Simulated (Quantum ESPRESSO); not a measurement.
# CuCl2 (I4/mmm) in Quantum ESPRESSO: convergence with k mesh

Aim: find how far k mesh must go before the results for CuCl2 settle, at LDA. This setting moves, with any that are tied to it; all else stays.

Everything below comes from runs of Quantum ESPRESSO 7.5. Logs are shortened: lines on timing, memory, paths and dates and some standing lists are left out, and cuts for length are marked.

### Step 1. The crystal as given

It takes space group I4/mmm (No. 139, tetragonal). Conventional cell: a = 4.510 Å, b = 4.510 Å, c = 13.720 Å, α = 90.00°, β = 90.00°, γ = 90.00°. Cu (site symmetry 4/mmm) has 4 Cl at 2.25 Å as nearest neighbours. Around Cl (site symmetry mmm) lie 2 Cu at 2.25 Å.

Measurements of this composition are mostly on another form, of space group No. 12.

### Step 2. With k mesh 1 × 1 × 1

File pw.in:

```
&CONTROL
  calculation = 'scf'
  prefix = 'pwscf'
  outdir = './tmp'
  pseudo_dir = './pseudo'
  tprnfor = .true.
  tstress = .true.
  disk_io = 'nowf'
/
&SYSTEM
  ibrav = 0
  nat = 3
  ntyp = 2
  ecutwfc = 56
  ecutrho = 448
  nbnd = 24
  occupations = 'smearing'
  smearing = 'fd'
  degauss = 0.00999582
/
&ELECTRONS
  conv_thr = 6d-10
  electron_maxstep = 120
  mixing_beta = 0.5
/
ATOMIC_SPECIES
Cu    63.5460 cu_lda_v1.2.uspp.F.UPF
Cl    35.4500 cl_lda_v1.4.uspp.F.UPF
CELL_PARAMETERS angstrom
  -2.2548590000    2.2548590000    6.8599030000
   2.2548590000   -2.2548590000    6.8599030000
   2.2548590000    2.2548590000   -6.8599030000
ATOMIC_POSITIONS crystal
Cu     0.0000000000    0.0000000000    0.0000000000
Cl     0.0000000000    0.5000000000    0.5000000000
Cl     0.5000000000    0.0000000000    0.5000000000
K_POINTS automatic
1 1 1 0 0 0
```

Potentials or basis: GBRV 1.5 LDA.

Launch:

```
OMP_NUM_THREADS=1 pw.x -in pw.in > pw.out
```

pw.out:

```text
This program is part of the open-source Quantum ESPRESSO suite
     for quantum simulation of materials; please cite
         "P. Giannozzi et al., J. Phys.:Condens. Matter 21 395502 (2009);
         "P. Giannozzi et al., J. Phys.:Condens. Matter 29 465901 (2017);
         "P. Giannozzi et al., J. Chem. Phys. 152 154105 (2020);
     in publications or presentations arising from this work. More details at

     Message from routine setup:
     using ibrav=0 with symmetry is DISCOURAGED, use correct ibrav instead

     G-vector sticks info
     --------------------
     sticks:   dense  smooth     PW     G-vecs:    dense   smooth      PW
     Sum        5575    2777    693               150767    53317    6639

     Using Slab Decomposition

     bravais-lattice index     =            0
     lattice parameter (alat)  =      14.2955  a.u.
     unit-cell volume          =     941.4849 (a.u.)^3
     number of atoms/cell      =            3
     number of atomic types    =            2
     number of electrons       =        33.00
     number of Kohn-Sham states=           24
     kinetic-energy cutoff     =      56.0000  Ry
     charge density cutoff     =     448.0000  Ry
     scf convergence threshold =      6.0E-10
     mixing beta               =       0.5000
     number of iterations used =            8  plain     mixing
     Exchange-correlation=  SLA  PZ   NOGX NOGC
                           (   1   1   0   0   0   0   0)

     celldm(1)=  14.295506  celldm(2)=   0.000000  celldm(3)=   0.000000
     celldm(4)=   0.000000  celldm(5)=   0.000000  celldm(6)=   0.000000

     crystal axes: (cart. coord. in units of alat)
               a(1) = (  -0.298070   0.298070   0.906812 )
               a(2) = (   0.298070  -0.298070   0.906812 )
               a(3) = (   0.298070   0.298070  -0.906812 )

     reciprocal axes: (cart. coord. in units 2 pi/alat)
               b(1) = (  0.000000  1.677457  0.551382 )
               b(2) = (  1.677457  0.000000  0.551382 )
               b(3) = (  1.677457  1.677457  0.000000 )

     PseudoPot. # 1 for Cu read from file:
     cu_lda_v1.2.uspp.F.UPF
     Pseudo is Ultrasoft + core correction, Zval = 19.0
     Generated by new atomic code, or converted to UPF format
     Using radial grid of  867 points,  6 beta functions with:
                l(1) =   0
                l(2) =   0
                l(3) =   1
                l(4) =   1
                l(5) =   2
                l(6) =   2
     Q(r) pseudized with  8 coefficients,  rinner =    1.150   1.150   1.150
                                                       1.150   1.150

     PseudoPot. # 2 for Cl read from file:
     cl_lda_v1.4.uspp.F.UPF
     Pseudo is Ultrasoft + core correction, Zval =  7.0
     Generated by new atomic code, or converted to UPF format
     Using radial grid of  909 points,  6 beta functions with:
                l(1) =   0
                l(2) =   0
                l(3) =   1
                l(4) =   1
                l(5) =   2
                l(6) =   2
     Q(r) pseudized with  8 coefficients,  rinner =    1.300   1.300   1.300
                                                       1.300   1.300

     atomic species   valence    mass     pseudopotential
     Cu               19.00    63.54600     Cu( 1.00)
     Cl                7.00    35.45000     Cl( 1.00)

     16 Sym. Ops., with inversion, found

   Cartesian axes

     site n.     atom                  positions (alat units)
         1        Cu     tau(   1) = (   0.0000000   0.0000000   0.0000000  )
         2        Cl     tau(   2) = (   0.2980703   0.0000000   0.0000000  )
         3        Cl     tau(   3) = (   0.0000000   0.2980703   0.0000000  )

     number of k points=     1  Fermi-Dirac smearing, width (Ry)=  0.0100
                       cart. coord. in units 2pi/alat
        k(    1) = (   0.0000000   0.0000000   0.0000000), wk =   2.0000000

     Dense  grid:   150767 G-vectors     FFT dimensions: ( 100, 100, 100)

     Smooth grid:    53317 G-vectors     FFT dimensions: (  72,  72,  72)

     Initial potential from superposition of free atoms

     starting charge      32.0000, renormalised to      33.0000

     negative rho (up, down):  3.054E-02 0.000E+00
     Starting wfcs are   21 randomized atomic wfcs +    3 random wfcs

     Self-consistent Calculation

     iteration #  1     ecut=    56.00 Ry     beta= 0.50
     Davidson diagonalization with overlap
     ethr =  1.00E-02,  avg # of iterations =  6.0

     negative rho (up, down):  2.952E-02 0.000E+00

     total energy              =    -469.33386745 Ry
     estimated scf accuracy    <       1.13140682 Ry

     iteration #  2     ecut=    56.00 Ry     beta= 0.50
     Davidson diagonalization with overlap
     ethr =  3.43E-03,  avg # of iterations =  5.0

     negative rho (up, down):  2.884E-02 0.000E+00

     total energy              =    -469.91760934 Ry
     estimated scf accuracy    <       2.86649598 Ry

     iteration #  3     ecut=    56.00 Ry     beta= 0.50
     Davidson diagonalization with overlap
     ethr =  3.43E-03,  avg # of iterations =  2.0

     negative rho (up, down):  2.885E-02 0.000E+00

     total energy              =    -470.13237710 Ry
     estimated scf accuracy    <       0.51102190 Ry

     iteration #  4     ecut=    56.00 Ry     beta= 0.50
     Davidson diagonalization with overlap
     ethr =  1.55E-03,  avg # of iterations =  2.0

     negative rho (up, down):  2.864E-02 0.000E+00

     total energy              =    -469.99826245 Ry
     estimated scf accuracy    <       0.42965200 Ry

     iteration #  5     ecut=    56.00 Ry     beta= 0.50
     Davidson diagonalization with overlap
     ethr =  1.30E-03,  avg # of iterations =  3.0

     negative rho (up, down):  2.806E-02 0.000E+00

     total energy              =    -470.05541015 Ry
     estimated scf accuracy    <       0.05321399 Ry
[... 271 lines left out ...]
     iteration # 36     ecut=    56.00 Ry     beta= 0.50
     Davidson diagonalization with overlap
     ethr =  3.63E-09,  avg # of iterations =  1.0

     negative rho (up, down):  2.779E-02 0.000E+00

     total energy              =    -470.04127220 Ry
     estimated scf accuracy    <       0.00000006 Ry

     iteration # 37     ecut=    56.00 Ry     beta= 0.50
     Davidson diagonalization with overlap
     ethr =  1.85E-10,  avg # of iterations =  4.0

     negative rho (up, down):  2.779E-02 0.000E+00

     total energy              =    -470.04127221 Ry
     estimated scf accuracy    <       0.00000002 Ry

     iteration # 38     ecut=    56.00 Ry     beta= 0.50
     Davidson diagonalization with overlap
     ethr =  6.25E-11,  avg # of iterations =  2.0

     negative rho (up, down):  2.779E-02 0.000E+00

     total energy              =    -470.04127221 Ry
     estimated scf accuracy    <       0.00000005 Ry

     iteration # 39     ecut=    56.00 Ry     beta= 0.50
     Davidson diagonalization with overlap
     ethr =  6.25E-11,  avg # of iterations =  1.0

     negative rho (up, down):  2.779E-02 0.000E+00

     End of self-consistent calculation

          k = 0.0000 0.0000 0.0000 (  6639 PWs)   bands (ev):

  -112.0742 -69.9437 -69.9394 -69.9394 -16.4469 -15.2692  -5.6422  -5.6422
    -4.3555  -3.3435  -3.1833  -3.1833  -3.0623  -2.9458  -2.8883  -2.6635
    -2.6635   1.1257   3.7459   5.7628   6.5769   8.0092   8.0092   8.3915

     the Fermi energy is    -2.4744 ev

!    total energy              =    -470.04127221 Ry
     estimated scf accuracy    <          5.9E-10 Ry
     smearing contrib. (-TS)   =      -0.02937007 Ry
     internal energy E=F+TS    =    -470.01190214 Ry

     The total energy is F=E-TS. E is the sum of the following terms:
     one-electron contribution =    -641.21407093 Ry
     hartree contribution      =     324.59519353 Ry
     xc contribution           =     -56.96387621 Ry
     ewald contribution        =     -96.42914854 Ry

     convergence has been achieved in  39 iterations

     negative rho (up, down):  2.779E-02 0.000E+00

     Forces acting on atoms (cartesian axes, Ry/au):

     atom    1 type  1   force =     0.00000000    0.00000000    0.00000000
     atom    2 type  2   force =    -0.00000000   -0.00000000    0.00000000
     atom    3 type  2   force =     0.00000000    0.00000000    0.00000000

     Total force =     0.000000     Total SCF correction =     0.000000

     Computing stress (Cartesian axis) and pressure

     negative rho (up, down):  2.779E-02 0.000E+00
          total   stress  (Ry/bohr**3)                   (kbar)     P=       -4.57
  -0.00004871   0.00000000   0.00000000           -7.17        0.00        0.00
  -0.00000000  -0.00004871   0.00000000           -0.00       -7.17        0.00
   0.00000000   0.00000000   0.00000415            0.00        0.00        0.61

=------------------------------------------------------------------------------=
   JOB DONE.
=------------------------------------------------------------------------------=
```

It took 1.7 min on 1 thread of Arm Neoverse V2, shared host; peak memory 0.6 GiB.

What came out:

```yaml
Free_energy: -6395.2373 eV
Pressure: -0.5 GPa
Band_gap_on_the_k_mesh: none (metal or under the smearing width)
```

### Step 3. With k mesh 2 × 2 × 2

pw.in, as its differences from that of step 2:

```diff
@@ -37,2 +37,2 @@
 K_POINTS automatic
-1 1 1 0 0 0
+2 2 2 0 0 0
```

Potentials or basis: GBRV 1.5 LDA.

Launch:

```
OMP_NUM_THREADS=1 pw.x -in pw.in > pw.out
```

It took 96 s on 1 thread of Arm Neoverse V2, shared host; peak memory 0.6 GiB.

What came out:

- Free energy: -6397.2331 eV
- Pressure: -1.9 GPa
- Band gap on the k mesh: none (metal or under the smearing width)

### Step 4. With k mesh 3 × 3 × 3

pw.in, as its differences from that of step 3:

```diff
@@ -37,2 +37,2 @@
 K_POINTS automatic
-2 2 2 0 0 0
+3 3 3 0 0 0
```

Launch:

```
OMP_NUM_THREADS=1 pw.x -in pw.in > pw.out
```

Run time: 72 s. Hardware: 1 thread of Arm Neoverse V2, shared host; peak memory 0.61 GiB.

What came out:

- Free energy: -6397.1229 eV
- Pressure: -2.1 GPa
- Band gap on the k mesh: none (metal or under the smearing width)

### Step 5. With k mesh 4 × 4 × 4

pw.in, as its differences from that of step 4:

```diff
@@ -37,2 +37,2 @@
 K_POINTS automatic
-3 3 3 0 0 0
+4 4 4 0 0 0
```

Launch:

```
OMP_NUM_THREADS=1 pw.x -in pw.in > pw.out
```

Run time: 2.1 min. Hardware: 1 thread of Arm Neoverse V2, shared host; peak memory 0.62 GiB.

Results:

```yaml
Free_energy: -6396.9975 eV
Pressure: -1.9 GPa
Band_gap_on_the_k_mesh: none (metal or under the smearing width)
```

### Step 6. With k mesh 5 × 5 × 5

pw.in, as its differences from that of step 5:

```diff
@@ -37,2 +37,2 @@
 K_POINTS automatic
-4 4 4 0 0 0
+5 5 5 0 0 0
```

Potentials or basis: GBRV 1.5 LDA.

Launch:

```
OMP_NUM_THREADS=1 pw.x -in pw.in > pw.out
```

Wall time 3 min (1 thread of Arm Neoverse V2, shared host); peak memory 0.63 GiB.

Results (log left out):

| Property | Result |
| --- | --- |
| Free energy | -6396.9636 eV |
| Pressure | -1.8 GPa |
| Band gap on the k mesh | none (metal or under the smearing width) |

### Step 7. With k mesh 6 × 6 × 6

pw.in, as its differences from that of step 6:

```diff
@@ -37,2 +37,2 @@
 K_POINTS automatic
-5 5 5 0 0 0
+6 6 6 0 0 0
```

Launch:

```
OMP_NUM_THREADS=1 pw.x -in pw.in > pw.out
```

It took 4.7 min on 1 thread of Arm Neoverse V2, shared host; peak memory 0.66 GiB.

It converged, with:

| Property | Result |
| --- | --- |
| Free energy | -6396.9743 eV |
| Pressure | -1.7 GPa |
| Band gap on the k mesh | none (metal or under the smearing width) |

### Step 8. With k mesh 7 × 7 × 7

pw.in, as its differences from that of step 7:

```diff
@@ -37,2 +37,2 @@
 K_POINTS automatic
-6 6 6 0 0 0
+7 7 7 0 0 0
```

Launch:

```
OMP_NUM_THREADS=1 pw.x -in pw.in > pw.out
```

It took 6.2 min on 1 thread of Arm Neoverse V2, shared host; peak memory 0.69 GiB.

Results (log left out):

| Property | Result |
| --- | --- |
| Free energy | -6396.9911 eV |
| Pressure | -1.8 GPa |
| Band gap on the k mesh | none (metal or under the smearing width) |

### Step 9. With k mesh 8 × 8 × 8

pw.in, as its differences from that of step 8:

```diff
@@ -37,2 +37,2 @@
 K_POINTS automatic
-7 7 7 0 0 0
+8 8 8 0 0 0
```

Potentials or basis: GBRV 1.5 LDA.

Launch:

```
OMP_NUM_THREADS=1 pw.x -in pw.in > pw.out
```

Wall time 9.1 min (1 thread of Arm Neoverse V2, shared host); peak memory 0.73 GiB.

Results (log left out):

```
Free energy            : -6396.9983 eV
Pressure               : -1.8 GPa
Band gap on the k mesh : none (metal or under the smearing width)
```

### Step 10. Result

| k mesh | energy less the tightest run, at zero smearing (meV/atom) | pressure (GPa) | SCF cycles | CPU time (s) | peak memory (GiB) |
| --- | --- | --- | --- | --- | --- |
| 1 × 1 × 1 | 636.82 | -0.46 | 39 | 100 | 0.6 |
| 2 × 2 × 2 | -69.85 | -1.88 | 21 | 96 | 0.6 |
| 3 × 3 × 3 | -47.37 | -2.09 | 12 | 72 | 0.61 |
| 4 × 4 × 4 | -1.78 | -1.87 | 12 | 120 | 0.62 |
| 5 × 5 × 5 | 15.45 | -1.76 | 14 | 180 | 0.63 |
| 6 × 6 × 6 | 13.44 | -1.71 | 14 | 280 | 0.66 |
| 7 × 7 × 7 | 5.65 | -1.76 | 14 | 370 | 0.69 |
| 8 × 8 × 8 | 0.00 | -1.80 | 13 | 540 | 0.73 |

Against the tightest run, the pressure stays within 0.1 GPa from 4 × 4 × 4 on. Not settled before the last step: the energy (to 1 meV/atom). Meshes of other sizes hit other points, so gaps and Fermi surfaces needn't settle smoothly. The tightest run that finished is the yardstick and may itself not be fully converged.

Caveats: an odd number of electrons without spin polarisation forces a metal; a magnetic or distorted state may lie lower; the run has no spin polarisation; semilocal functionals often make such compounds metallic where correlation or magnetic order opens a gap, which also shifts bond lengths.
